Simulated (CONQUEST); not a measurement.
The system is Sn.

```
Sn
1.0
     4.57264    0.00000    0.00000
     0.00000    4.57264    0.00000
     0.00000    0.00000    6.46669
Sn
4
Direct
  0.00000 0.50000 0.25000
  0.50000 0.00000 0.75000
  0.00000 0.00000 0.50000
  0.50000 0.50000 0.00000
```

This isn't the form of Sn at room conditions, which is tetragonal (white tin).

| Quantity | Value |
| --- | --- |
| Program | CONQUEST 1.3 |
| Task | single point |
| Functional | PBE |
| Potentials or basis | PseudoDojo NC PBE, DZ, grid cutoff 120 Ha |
| k mesh | 6 × 6 × 4 |
| Occupations | fermi-dirac, width 0.05 eV |
| Spin | no spin polarisation |

On this cell: pressure 3.5 GPa; largest force zero by symmetry; band gap on the k mesh none (metal or under the smearing width).

The same run follows on a disturbed copy (atoms moved at random, drawn with an rms of 0.05 Å):

```
Sn
1.0
     4.57264    0.00000    0.00000
     0.00000    4.57264    0.00000
     0.00000    0.00000    6.46669
Sn
4
Direct
  0.01776 0.49615 0.25517
  0.51776 0.99615 0.75517
  0.00185 0.99283 0.50184
  0.50185 0.49283 0.00184
```

Q: What changes?

A: The energy (extrapolated to zero smearing) moves by +11.7 meV/atom; pressure 3.5 GPa; largest force 0.588 eV/Å; band gap on the k mesh none (metal or under the smearing width).

Forces on the atoms (eV/Å):
```
Sn  -0.559 -0.119 -0.108
Sn  -0.559 -0.119 -0.108
Sn   0.561  0.135  0.112
Sn   0.561  0.135  0.112
```

The forces don't sum to zero, so they hold noise of the program's grid.

Caveats: the atomic basis is small; the box holds several primitive cells, so bands are folded and the points are those of the box's own zone; the basis of atomic orbitals isn't converged, which shifts pressures, moduli and gaps; the run breaks the cell's symmetry a little (some runs).

Cost: of two timed runs behind this (PBE single point), the shorter took 24 s of wall time and the longer 26 s, on one thread of Intel Xeon Platinum 8488C (Sapphire Rapids). Launch command: `Conquest`. The hosts were shared with other jobs, which can slow a run.
